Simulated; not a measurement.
# HgI: normal modes, part 3 of 3

The task, for HgI: relax the cell and compute the harmonic modes.

DFT PBEsol, scalar-relativistic, plane waves, PAW. The steps go on from the part before.

### Step 5. Zero of the scan

input.yaml reads:

```yaml
crystal:
  lattice:
    - [0.0, 4.8408604466, 0.0]
    - [2.4204302233, 2.4204302233, -5.8306706232]
    - [-7.2612906699, 2.4204302233, -5.8306706232]
  atoms:
    - { symbol: Hg, position: [0.1122529232, 0.3316206152, 0.4438735384] }
    - { symbol: Hg, position: [0.1122529232, 0.8316206152, 0.9438735384] }
    - { symbol: Hg, position: [0.8877470768, 0.1683793848, 0.0561264616] }
    - { symbol: Hg, position: [0.8877470768, 0.6683793848, 0.5561264616] }
    - { symbol: I, position: [0.348788117, 0.9768178244, 0.3256059415] }
    - { symbol: I, position: [0.348788117, 0.4768178244, 0.8256059415] }
    - { symbol: I, position: [0.651211883, 0.5231821756, 0.1743940585] }
    - { symbol: I, position: [0.651211883, 0.0231821756, 0.6743940585] }
basis:
  ecutwfc: 420
kpoints:
  mp_grid: { grid: [6, 6, 6] }
hamiltonian:
  xc: pbesol
scf:
  occupations: { method: gaussian, width: 0.05 }
output:
  forces: true
  stress: true
  eigenvalues: true
```

Started as:

```
$ dft run input.yaml --threads 2 --pin off --max-ram 5120MiB --backend cpu --events-out ev --progress --plain --runs-dir out
```

The program printed:

```text
Warning: RAYON_NUM_THREADS=2 ignored (pool sized by the plan → 2); use --threads N
Engine: dft, aarch64-unknown-linux-gnu
Pseudopotentials: kind: paw
Pseudopotential: Hg, paw, valence charge 20, recommended cutoff 420 eV (normal), Hg.paw
Pseudopotential: I, paw, valence charge 17, recommended cutoff 420 eV (normal), I.paw
Functional definition: PBEsol
  exchange = pbesol_x
  correlation = pbesol_c
Crystal: 8 atoms, lattice volume = 273.271 Å³
Basis set: ecut = 420 eV, 5327 PW (Γ), exchange–correlation on 72×96×144 points (8 copies of the dense FFT grid, shifted against one another)
Bands: 89, of which v1, the nominal top of the filled ones, is band 74 counted from 1 (73 counted from 0)
Symmetry: 8 space group operations
Space group: I4/mmm (ITA 139), of the structure as read, at distance tolerance 6.5e-5 Å
k-points: 68 of 216
Non-local potential: Hg, projectors of the file, l = 0: 3, l = 1: 2, l = 2: 2, l = 3: 1
Non-local potential: I, projectors of the file, l = 0: 2, l = 1: 2, l = 2: 2, l = 3: 2
PAW form: soft (Blöchl's): semilocal exchange-correlation on the pseudo side does not see the compensation charge
PAW frozen core: Hg, regenerated for the run's functional, and the local potential with it (the file was generated under x = pbe(κ = 0.804, μ = 0.2195149727645171), c = pbe(β = 0.06672455060314922))
PAW frozen core: I, regenerated for the run's functional, and the local potential with it (the file was generated under x = pbe(κ = 0.804, μ = 0.2195149727645171), c = pbe(β = 0.06672455060314922))
PAW one-centre angular grid: Hg, 590 points (default); XC on 64 Gauss nodes
PAW one-centre angular grid: I, 590 points (default); XC on 64 Gauss nodes
Initial density: superposition of atomic densities (neutral atoms: chi_scale 0, normalization atom), corrected by the library's trained network
Initial wavefunctions: pseudopotential atomic-orbital guess
Functional: x = pbesol(κ = 0.804, μ = 0.12345679012345678), c = pbesol(β = 0.046)
SCF iter   1: F=—  HF=-84403.115063 eV  |F-HF|=—  |Δ(HF+E_count)|=         —  Δρ=2.32e-3  dr2=1.69e-2  ethr=1.77e-3  ⟨swp⟩=7.2  Hψ=25337  notcnv=0  defer=144
preconditioner: auto → Resta (q_TF=auto, 2.463 Å⁻¹)  ε∞=4.5  [insulator: Δε(μ)=1.257 eV  Ē_g=10.451 eV  σ=0.050 eV  W_gap=1.00  n_scr=66 (ndim 8)  ℏωp=19.6 eV  f_vac=0.105  D(μ)=0.00/eV (n_scr^D=0)  ε∞_Penn≈4.5]
SCF iter   2: F=—  HF=-84403.111674 eV  |F-HF|=—  |Δ(HF+E_count)|=   3.39e-3  Δρ=1.15e-3  dr2=5.02e-3  ethr=1.14e-5  ⟨swp⟩=2.0  Hψ=9789  notcnv=0  defer=320
SCF iter   3: F=—  HF=-84403.110900 eV  |F-HF|=—  |Δ(HF+E_count)|=   7.74e-4  Δρ=2.79e-4  dr2=2.79e-4  ethr=3.39e-6  ⟨swp⟩=2.0  Hψ=8042  notcnv=0  defer=149
automatic band count: iteration 3 solves 86 bands in place of 89: the levels show a gap, and the empty bands left out lie too high to hold charge; the band table lists the bands solved (type scf.n_extra_bands for more)
SCF iter   4: F=—  HF=-84403.111034 eV  |F-HF|=—  |Δ(HF+E_count)|=   1.34e-4  Δρ=1.13e-4  dr2=4.79e-5  ethr=1.89e-7  ⟨swp⟩=2.0  Hψ=9366  notcnv=0  defer=149
SCF iter   5: F=—  HF=-84403.110953 eV  |F-HF|=—  |Δ(HF+E_count)|=   8.10e-5  Δρ=3.71e-5  dr2=5.81e-6  ethr=3.24e-8  ⟨swp⟩=2.0  Hψ=8042  notcnv=0  defer=149
SCF iter   6: F=—  HF=-84403.110961 eV  |F-HF|=—  |Δ(HF+E_count)|=   7.73e-6  Δρ=1.00e-5  dr2=3.57e-7  ethr=3.93e-9  ⟨swp⟩=2.0  Hψ=8155  notcnv=0  defer=149
SCF iter   7: F=-84403.110961 eV  HF=-84403.110961 eV  |F-HF|=1.31e-8  |Δ(HF+E_count)|=   8.05e-7  Δρ=2.45e-6  dr2=1.90e-8  ethr=6.76e-11  ⟨swp⟩=11.6  Hψ=25965  notcnv=0
SCF 1 converged in 7 iterations: F = -84403.110961 eV  dr2 = 1.90e-8
SCF converged after 7 iterations
Free energy (F): -84403.110961 eV
Harris-Foulkes:  -84403.110961 eV  (|F-HF|=1.31e-8)
Internal energy: -84403.110961 eV  (E = F + TS)
E sigma→0 (E₀):  -84403.110961 eV
Fermi energy:    8.142151 eV
--- Per-component energies (eV) ---
  E_band       = -3440.956707
  E_kinetic    = 3171.263085
  E_local      = -20554.067510  (includes V_loc(G=0)·N_el)
  E_nonlocal   = -49.781519
  E_hartree    = 9495.232824
  E_xc         = -1381.414830
  E_vxc        = -1556.286564  (∫ρ·V_xc dr)
  E_paw        = -58148.542828  (= ΣΔE_a)
  E_vpaw       = -3442.564298  (= ΣTr[D̂ρ^β])
  E_aug_tail   = 0.003618  (compensation charges beyond the density's cutoff)
  E_ewald      = -16938.766975
  E_core_change = 2.963173  (= ΣΔE_core)
  E_smearing   = -0.000000  (= −TS)
  E_closure    = -0.000000  (closes the sum)
  Σ components = -84403.110961   (vs F -84403.110961, Δ=0.00e0)
--- Forces (eV/Å), atoms counted from 1 ---
  atom   1  Hg     0.00003801    -0.00000000     0.00192837
  atom   2  Hg     0.00003801    -0.00000000     0.00192837
  atom   3  Hg    -0.00003801     0.00000000    -0.00192837
  atom   4  Hg    -0.00003801     0.00000000    -0.00192837
  atom   5  I     -0.00022068    -0.00000000    -0.00402472
  atom   6  I     -0.00022068    -0.00000000    -0.00402472
  atom   7  I      0.00022068     0.00000000     0.00402472
  atom   8  I      0.00022068     0.00000000     0.00402472
  max |Σ_I F_I| component: 1.73e-18 eV/Å
--- Stress (GPa, compression-positive) ---
       -0.013533       0.000000      -0.001104
        0.000000      -0.013410      -0.000000
       -0.001104      -0.000000      -0.036233
  P = ⅓ Tr σ = -0.0211 GPa (-0.211 kbar)
--- Band table (eV; the first three rows and the last of 68) ---
  k-point 0: bands = ["-106.3315", "-106.3315", "-106.3258", "-106.3258", "-54.8811", "-54.8811", "-54.7558", "-54.7558", "-54.6873", "-54.6872", "-54.6872", "-54.6872", "-54.6763", "-54.6763", "-54.6763", "-54.6763", "-36.7190", "-36.7189", "-36.7149", "-36.7147", "-36.6759", "-36.6759", "-36.6756", "-36.6756", "-36.6752", "-36.6752", "-36.6749", "-36.6749", "-36.5625", "-36.5622", "-36.5621", "-36.5618", "-36.5618", "-36.5617", "-36.5616", "-36.5616", "-4.9367", "-4.5556", "-4.2697", "-4.0211", "0.3034", "0.4326", "1.2056", "1.2800", "1.3194", "1.3194", "1.7335", "1.8548", "1.8706", "1.8764", "1.9576", "2.0285", "2.0304", "2.0805", "2.1294", "2.1365", "2.1365", "2.2014", "2.2625", "2.5430", "3.0005", "3.4616", "4.1740", "4.4413", "4.5629", "5.8725", "5.8725", "6.3848", "6.3848", "6.4563", "6.4718", "6.6655", "6.7106", "7.4303", "9.6882", "10.4502", "10.5513", "11.5496", "12.0357", "12.4948", "12.4948", "13.0966", "13.1467", "13.9866", "14.0059", "14.0970"]
  k-point 1: bands = ["-106.3315", "-106.3315", "-106.3258", "-106.3258", "-54.8811", "-54.8811", "-54.7558", "-54.7558", "-54.6873", "-54.6872", "-54.6872", "-54.6872", "-54.6763", "-54.6763", "-54.6763", "-54.6763", "-36.7190", "-36.7189", "-36.7149", "-36.7147", "-36.6759", "-36.6758", "-36.6756", "-36.6756", "-36.6752", "-36.6751", "-36.6750", "-36.6749", "-36.5625", "-36.5622", "-36.5621", "-36.5618", "-36.5618", "-36.5617", "-36.5616", "-36.5616", "-4.9189", "-4.6005", "-4.2340", "-4.0303", "0.3113", "0.4230", "1.2141", "1.2823", "1.3125", "1.3164", "1.7433", "1.8603", "1.8628", "1.8779", "1.9616", "2.0301", "2.0349", "2.0576", "2.1406", "2.1417", "2.1579", "2.2025", "2.2575", "2.5065", "3.0539", "3.4991", "4.1074", "4.1966", "4.7444", "5.8938", "5.9683", "6.1695", "6.3871", "6.4256", "6.5356", "6.7356", "6.7721", "7.4476", "9.7183", "10.3799", "10.5027", "11.5433", "12.1416", "12.3081", "12.3683", "13.2010", "13.2997", "14.0440", "14.1401", "14.3872"]
  k-point 2: bands = ["-106.3315", "-106.3315", "-106.3258", "-106.3258", "-54.8811", "-54.8811", "-54.7558", "-54.7558", "-54.6873", "-54.6872", "-54.6872", "-54.6872", "-54.6763", "-54.6763", "-54.6763", "-54.6763", "-36.7189", "-36.7189", "-36.7148", "-36.7148", "-36.6758", "-36.6758", "-36.6757", "-36.6757", "-36.6751", "-36.6751", "-36.6750", "-36.6750", "-36.5624", "-36.5623", "-36.5620", "-36.5619", "-36.5618", "-36.5617", "-36.5616", "-36.5616", "-4.8673", "-4.6926", "-4.1666", "-4.0582", "0.3333", "0.3976", "1.2365", "1.2890", "1.2932", "1.3086", "1.7699", "1.8398", "1.8716", "1.8806", "1.9735", "2.0228", "2.0310", "2.0391", "2.1545", "2.1692", "2.1907", "2.2227", "2.2429", "2.4154", "3.2159", "3.6072", "3.8230", "3.9617", "5.0100", "5.7553", "5.9611", "6.1961", "6.2291", "6.5285", "6.6907", "6.7268", "6.8806", "7.4353", "9.7797", "10.1871", "10.6155", "11.5321", "11.5986", "12.0799", "12.8633", "13.3295", "13.8122", "14.1936", "14.3368", "14.8426"]
  k-point 67: bands = ["-106.3315", "-106.3315", "-106.3258", "-106.3258", "-54.8811", "-54.8811", "-54.7558", "-54.7558", "-54.6873", "-54.6873", "-54.6872", "-54.6872", "-54.6763", "-54.6763", "-54.6763", "-54.6763", "-36.7190", "-36.7190", "-36.7147", "-36.7147", "-36.6761", "-36.6760", "-36.6758", "-36.6757", "-36.6751", "-36.6750", "-36.6748", "-36.6747", "-36.5622", "-36.5622", "-36.5621", "-36.5621", "-36.5617", "-36.5617", "-36.5616", "-36.5616", "-4.5527", "-4.5458", "-4.2518", "-4.2169", "0.3437", "0.4009", "1.1993", "1.2111", "1.2733", "1.2878", "1.7751", "1.8885", "1.8922", "1.9524", "1.9810", "2.0086", "2.0532", "2.0823", "2.1417", "2.1523", "2.2285", "2.2667", "2.2987", "2.3318", "3.0861", "3.4002", "3.6946", "4.2894", "4.7976", "5.4379", "5.6460", "5.7867", "6.1475", "6.2663", "6.3246", "6.7298", "7.0156", "7.1818", "9.6759", "9.9055", "10.8458", "11.5865", "11.7048", "12.6607", "12.9499", "13.6276", "13.7745", "13.9816", "14.0758", "14.2509"]
```

Wall time 30 s (2 threads of Arm Neoverse V2, shared host); peak memory 1.3 GiB.

The cell is repeated 2 times, 8 atoms in all. The reference gives a free energy of -84403.1110 eV, pressure -0.02 GPa, largest force 0.004 eV/Å and gap on the mesh 1.26 eV.

### Step 6. Zone-centre phonons by finite displacements

input.yaml: that of step 5 with these lines changed.

```diff
@@ -23,4 +23,8 @@
 output:
-  forces: true
-  stress: true
   eigenvalues: true
+phonons:
+  method: fd
+  supercell: [1, 1, 1]
+  amplitude: 0.02
+  eigenvectors: true
+  dielectric: false
```

Started as:

```
$ dft run input.yaml --threads 2 --pin off --max-ram 5120MiB --backend cpu --events-out ev --progress --plain --runs-dir out
```

The program printed:

```text
Warning: RAYON_NUM_THREADS=2 ignored (pool sized by the plan → 2); use --threads N
[... 7 set-up lines as earlier in the session ...]
Crystal: 8 atoms, lattice volume = 273.271 Å³
Basis set: ecut = 420 eV, 5327 PW (Γ), exchange–correlation on 72×96×144 points (8 copies of the dense FFT grid, shifted against one another)
Bands: 89, of which v1, the nominal top of the filled ones, is band 74 counted from 1 (73 counted from 0)
[... 1 set-up line as earlier in the session ...]
k-points: 68 of 216
[... 10 set-up lines as earlier in the session ...]
SCF iter   1: F=—  HF=-84403.115063 eV  |F-HF|=—  |Δ(HF+E_count)|=         —  Δρ=2.32e-3  dr2=1.69e-2  ethr=1.77e-3  ⟨swp⟩=7.2  Hψ=25337  notcnv=0  defer=144
preconditioner: auto → Resta (q_TF=auto, 2.463 Å⁻¹)  ε∞=4.5  [insulator: Δε(μ)=1.257 eV  Ē_g=10.451 eV  σ=0.050 eV  W_gap=1.00  n_scr=66 (ndim 8)  ℏωp=19.6 eV  f_vac=0.105  D(μ)=0.00/eV (n_scr^D=0)  ε∞_Penn≈4.5]
SCF iter   2: F=—  HF=-84403.111674 eV  |F-HF|=—  |Δ(HF+E_count)|=   3.39e-3  Δρ=1.15e-3  dr2=5.02e-3  ethr=1.14e-5  ⟨swp⟩=2.0  Hψ=9789  notcnv=0  defer=320
SCF iter   3: F=—  HF=-84403.110900 eV  |F-HF|=—  |Δ(HF+E_count)|=   7.74e-4  Δρ=2.79e-4  dr2=2.79e-4  ethr=3.39e-6  ⟨swp⟩=2.0  Hψ=8042  notcnv=0  defer=320
SCF iter   4: F=—  HF=-84403.111033 eV  |F-HF|=—  |Δ(HF+E_count)|=   1.34e-4  Δρ=1.13e-4  dr2=4.79e-5  ethr=1.89e-7  ⟨swp⟩=2.0  Hψ=9373  notcnv=0  defer=320
SCF iter   5: F=—  HF=-84403.111079 eV  |F-HF|=—  |Δ(HF+E_count)|=   4.57e-5  Δρ=3.71e-5  dr2=5.81e-6  ethr=3.24e-8  ⟨swp⟩=2.0  Hψ=8042  notcnv=0  defer=320
SCF iter   6: F=—  HF=-84403.110961 eV  |F-HF|=—  |Δ(HF+E_count)|=   1.18e-4  Δρ=9.99e-6  dr2=3.57e-7  ethr=3.92e-9  ⟨swp⟩=2.0  Hψ=8117  notcnv=0  defer=320
SCF iter   7: F=—  HF=-84403.110961 eV  |F-HF|=—  |Δ(HF+E_count)|=   8.05e-7  Δρ=2.40e-6  dr2=1.82e-8  ethr=2.41e-10  ⟨swp⟩=2.0  Hψ=8042  notcnv=0  defer=320
SCF iter   8: F=-84403.110962 eV  HF=-84403.110961 eV  |F-HF|=5.97e-10  |Δ(HF+E_count)|=   1.95e-8  Δρ=4.39e-7  dr2=7.54e-10  ethr=1.00e-12  ⟨swp⟩=11.4  Hψ=34521  notcnv=0
SCF 1 converged in 8 iterations: F = -84403.110962 eV  dr2 = 7.54e-10
Symmetry: 2 space group operations
k-points: 68 of 216 (time reversal used)
[... 2 set-up lines as earlier in the session ...]
iter 1 solved again at ethr=3.31e-7 eV; its pass at ethr=3.10e-3 eV (dr2=4.91e-4 eV) is discarded
SCF iter   1: F=—  HF=-84403.111003 eV  |F-HF|=—  |Δ(HF+E_count)|=         —  Δρ=4.50e-4  dr2=3.28e-4  ethr=3.31e-7  ⟨swp⟩=2.4  Hψ=28386  notcnv=0  defer=593
preconditioner: auto → Resta (q_TF=auto, 2.463 Å⁻¹)  ε∞=4.5  [insulator: Δε(μ)=1.261 eV  Ē_g=10.475 eV  σ=0.050 eV  W_gap=1.00  n_scr=66 (ndim 8)  ℏωp=19.6 eV  f_vac=0.101  D(μ)=0.00/eV (n_scr^D=0)  ε∞_Penn≈4.5]
[... 7 lines left out ...]
SCF 2 converged in 8 iterations: F = -84403.110794 eV  dr2 = 3.31e-11
[... 6 lines left out ...]
SCF 3 converged in 5 iterations: F = -84403.110793 eV  dr2 = 4.50e-11
Symmetry: 1 space group operations
k-points: 112 of 216 (time reversal used)
[... 2 lines left out ...]
preconditioner: auto → Resta (q_TF=auto, 2.463 Å⁻¹)  ε∞=4.5  [insulator: Δε(μ)=1.256 eV  Ē_g=10.475 eV  σ=0.050 eV  W_gap=1.00  n_scr=66 (ndim 8)  ℏωp=19.6 eV  f_vac=0.101  D(μ)=0.00/eV (n_scr^D=0)  ε∞_Penn≈4.5]
[... 7 lines left out ...]
SCF 4 converged in 8 iterations: F = -84403.109684 eV  dr2 = 4.44e-11
[... 2 lines left out ...]
preconditioner: auto → Resta (q_TF=auto, 2.463 Å⁻¹)  ε∞=4.5  [insulator: Δε(μ)=1.266 eV  Ē_g=10.476 eV  σ=0.050 eV  W_gap=1.00  n_scr=66 (ndim 8)  ℏωp=19.6 eV  f_vac=0.100  D(μ)=0.00/eV (n_scr^D=0)  ε∞_Penn≈4.5]
[... 4 lines left out ...]
SCF 5 converged in 5 iterations: F = -84403.109622 eV  dr2 = 6.29e-11
[... 9 lines left out ...]
SCF 6 converged in 8 iterations: F = -84403.110656 eV  dr2 = 5.68e-11
[... 2 lines left out ...]
preconditioner: auto → Resta (q_TF=auto, 2.463 Å⁻¹)  ε∞=4.5  [insulator: Δε(μ)=1.262 eV  Ē_g=10.475 eV  σ=0.050 eV  W_gap=1.00  n_scr=66 (ndim 8)  ℏωp=19.6 eV  f_vac=0.101  D(μ)=0.00/eV (n_scr^D=0)  ε∞_Penn≈4.5]
SCF iter   2: F=—  HF=-84403.110666 eV  |F-HF|=—  |Δ(HF+E_count)|=   1.06e-6  Δρ=1.51e-5  dr2=2.79e-7  ethr=9.62e-10  ⟨swp⟩=2.0  Hψ=9249  notcnv=0  defer=580
SCF iter   3: F=—  HF=-84403.110666 eV  |F-HF|=—  |Δ(HF+E_count)|=   6.79e-8  Δρ=2.15e-6  dr2=9.59e-9  ethr=1.89e-10  ⟨swp⟩=2.0  Hψ=9266  notcnv=0  defer=580
SCF iter   4: F=—  HF=-84403.110666 eV  |F-HF|=—  |Δ(HF+E_count)|=  6.84e-10  Δρ=4.92e-7  dr2=9.08e-10  ethr=6.48e-12  ⟨swp⟩=2.0  Hψ=9266  notcnv=0  defer=580
SCF iter   5: F=—  HF=-84403.110666 eV  |F-HF|=—  |Δ(HF+E_count)|=  2.47e-10  Δρ=1.49e-7  dr2=1.08e-10  ethr=1.00e-12  ⟨swp⟩=5.0  Hψ=19571  notcnv=0
SCF iter   6: F=-84403.110666 eV  HF=-84403.110666 eV  |F-HF|=1.46e-11  |Δ(HF+E_count)|=  4.37e-11  Δρ=5.66e-8  dr2=1.32e-11  ethr=1.00e-12  ⟨swp⟩=4.0  Hψ=18632  notcnv=0
SCF 7 converged in 6 iterations: F = -84403.110666 eV  dr2 = 1.32e-11
iter 1 solved again at ethr=7.80e-7 eV; its pass at ethr=3.10e-3 eV (dr2=1.15e-3 eV) is discarded
SCF iter   1: F=—  HF=-84403.110553 eV  |F-HF|=—  |Δ(HF+E_count)|=         —  Δρ=5.03e-4  dr2=7.23e-4  ethr=7.80e-7  ⟨swp⟩=2.1  Hψ=41706  notcnv=0  defer=959
preconditioner: auto → Resta (q_TF=auto, 2.463 Å⁻¹)  ε∞=4.5  [insulator: Δε(μ)=1.246 eV  Ē_g=10.471 eV  σ=0.050 eV  W_gap=1.00  n_scr=66 (ndim 8)  ℏωp=19.6 eV  f_vac=0.100  D(μ)=0.00/eV (n_scr^D=0)  ε∞_Penn≈4.5]
SCF iter   2: F=—  HF=-84403.110355 eV  |F-HF|=—  |Δ(HF+E_count)|=   1.97e-4  Δρ=1.94e-4  dr2=8.55e-5  ethr=4.89e-7  ⟨swp⟩=2.0  Hψ=15152  notcnv=0  defer=959
SCF iter   3: F=—  HF=-84403.110334 eV  |F-HF|=—  |Δ(HF+E_count)|=   2.11e-5  Δρ=6.17e-5  dr2=5.06e-6  ethr=5.78e-8  ⟨swp⟩=2.0  Hψ=15153  notcnv=0  defer=959
SCF iter   4: F=—  HF=-84403.110202 eV  |F-HF|=—  |Δ(HF+E_count)|=   1.32e-4  Δρ=1.05e-5  dr2=2.98e-7  ethr=3.42e-9  ⟨swp⟩=2.0  Hψ=15153  notcnv=0  defer=959
Step cancelled. What follows is not a result of the run: it is the report of the last solve that finished, which converged after 6 SCF iterations.
Free energy (F): -84403.110666 eV
Harris-Foulkes:  -84403.110666 eV  (|F-HF|=1.46e-11)
Internal energy: -84403.110666 eV  (E = F + TS)
E sigma→0 (E₀):  -84403.110666 eV
Fermi energy:    8.142068 eV
--- Per-component energies (eV) ---
  E_band       = -3440.962153
  E_kinetic    = 3171.264903
  E_local      = -20554.267935  (includes V_loc(G=0)·N_el)
  E_nonlocal   = -49.780317
  E_hartree    = 9495.335093
  E_xc         = -1381.415494
  E_vxc        = -1556.287394  (∫ρ·V_xc dr)
  E_paw        = -58148.543518  (= ΣΔE_a)
  E_vpaw       = -3442.565120  (= ΣTr[D̂ρ^β])
  E_aug_tail   = 0.003618  (compensation charges beyond the density's cutoff)
  E_ewald      = -16938.670189
  E_core_change = 2.963173  (= ΣΔE_core)
  E_smearing   = -0.000000  (= −TS)
  E_closure    = -0.000000  (closes the sum)
  Σ components = -84403.110666   (vs F -84403.110666, Δ=0.00e0)
--- Forces (eV/Å), atoms counted from 1 ---
  atom   1  Hg    -0.00680467    -0.00000000     0.00104306
  atom   2  Hg     0.00212453    -0.00000000     0.00306477
  atom   3  Hg    -0.00175023     0.00000000    -0.00452984
  atom   4  Hg     0.00109123     0.00000000     0.00074447
  atom   5  I      0.02977995    -0.00000000    -0.00195951
  atom   6  I     -0.00492151    -0.00000000    -0.00620541
  atom   7  I     -0.00814691     0.00000000     0.01249974
  atom   8  I     -0.01137246    -0.00000000    -0.00465781
  max |Σ_I F_I| component: 5.40e-7 eV/Å
End of that report.
Error: SIGTERM received: cancelled by the caller after 4 completed SCF iterations
```

It took 7.9 min on 2 threads of Arm Neoverse V2, shared host.

It was stopped at the time limit.

### Step 7. Outcome

What follows sums up all 3 parts. Changes of volume or cell count from the first structure of part 1.

```
                                                               quantity                                                                       value
                                            relaxed cell (conventional)  a = 4.841 Å, b = 4.841 Å, c = 11.661 Å, α = 90.00°, β = 90.00°, γ = 90.00°
                                                   space group (0.01 Å)                                                            I4/mmm (No. 139)
                                                                 volume                                                               34.16 Å³/atom
formation energy (elements from runs with the same settings, not shown)                                                               -0.24 eV/atom
                 zone-centre modes of this cell by finite displacements                                                                     timeout
```

**Reading.** Relaxation lowered the volume by 2.8 %. The start is a reported cell, which holds thermal expansion that this zero-temperature run lacks. This part did not finish, so it gives no result. These runs have no spin-orbit coupling; with Hg, I it would split and shift bands.
